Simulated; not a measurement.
(100) slab cut from the bulk of Ti6O, P-31m (No. 162); the slab's formula is Ti6O:

```
CELL_PARAMETERS angstrom
4.74921 0.00000 0.00000
0.00000 5.11489 0.00000
0.00000 0.00000 26.79290
ATOMIC_POSITIONS crystal
Ti 0.73973 0.33443 0.27992
Ti 0.26027 0.66557 0.27992
Ti 0.73973 0.83114 0.33467
Ti 0.26027 0.16886 0.33467
O 0.00000 0.50000 0.33467
Ti 0.73973 0.33443 0.38942
Ti 0.26027 0.66557 0.38942
Ti 0.73973 0.83443 0.44525
Ti 0.26027 0.16557 0.44525
Ti 0.73973 0.33114 0.50000
Ti 0.26027 0.66886 0.50000
O 0.00000 0.00000 0.50000
Ti 0.73973 0.83443 0.55475
Ti 0.26027 0.16557 0.55475
Ti 0.73973 0.33443 0.61058
Ti 0.26027 0.66557 0.61058
Ti 0.73973 0.83114 0.66533
Ti 0.26027 0.16886 0.66533
O 0.00000 0.50000 0.66533
Ti 0.73973 0.33443 0.72008
Ti 0.26027 0.66557 0.72008
```

All numbers below come from DFT PBE, scalar-relativistic, plane waves, PAW. Plane waves to 420 eV, a k mesh through Γ of 7×7×1 on the computed 21-atom cell and Gaussian smearing (0.10 eV); no spin polarisation. The cell repeats along c with a dipole correction in the vacuum.

Question: What forces act on the atoms?

Answer:
```tsv
atom	Fx (eV/Å)	Fy (eV/Å)	Fz (eV/Å)
Ti1	0.066	-0.781	0.768
Ti2	-0.066	0.781	0.768
Ti3	0.020	0.140	-0.165
Ti4	-0.020	-0.140	-0.165
O5	0.000	0.000	-0.808
Ti6	0.052	0.011	-0.092
Ti7	-0.052	-0.011	-0.092
Ti8	0.007	0.012	-0.088
Ti9	-0.007	-0.012	-0.088
Ti10	0.039	-0.022	0.000
Ti11	-0.039	0.022	0.000
O12	0.000	0.000	0.000
Ti13	0.007	0.012	0.088
Ti14	-0.007	-0.012	0.088
Ti15	0.052	0.011	0.092
Ti16	-0.052	-0.011	0.092
Ti17	0.020	0.140	0.165
Ti18	-0.020	-0.140	0.165
O19	0.000	0.000	0.808
Ti20	0.066	-0.781	-0.768
Ti21	-0.066	0.781	-0.768
```

Spin polarisation was left out, and a magnetic state may lie lower.

Cost: 1 run of about 3.5 core-minutes, on Intel Xeon 6975P-C (Granite Rapids) (shared hosts).